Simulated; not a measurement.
**YAlGe: computed properties**

Theory: DFT PBE, scalar-relativistic, plane waves, PAW.

Settings: cutoff 420 eV, Γ-centred mesh 10×10×6 on the computed 6-atom cell, Gaussian smearing of 0.10 eV; no spin polarisation.

The structure is relaxed at this level of theory with its symmetry kept. Whether it is the stable form of this composition wasn't checked.

It takes space group Cmcm (No. 63, orthorhombic). The conventional cell has a = 4.065 Å, b = 10.460 Å, c = 5.789 Å, α = 90.00°, β = 90.00°, γ = 90.00°. Y (site symmetry m2m) has 5 Ge at 2.95 to 3.09 Å and 4 Al at 3.19 Å as nearest neighbours. Around Al (site symmetry 2/m) lie 4 Ge at 2.73 Å and 2 Al at 2.89 Å. Ge (site symmetry m2m) is surrounded by 4 Al at 2.73 Å and 5 Y at 2.95 to 3.09 Å.

```json
{
  "Volume per atom": "20.51 Å³",
  "Formation energy from the elements' standard states (uncorrected)": "-0.672 eV/atom",
  "Kohn–Sham band gap": "none (metal)",
  "Density of states at the Fermi level": "1.59 states/eV per cell",
  "Löwdin character within 0.5 eV of the Fermi level": "Y 4d 47 %, Ge 4p 28 %, Al 3p 12 %",
  "Bader charges (e)": "Y (2 in the cell) 1.45, Al (2 in the cell) 0.45, Ge (2 in the cell) -1.90"
}
```

Run times: 4 timed runs behind this took 1.4 to 96 s of wall time each, on one thread (processor not recorded). For example: PBE single point, 96 s. The program was a development build.
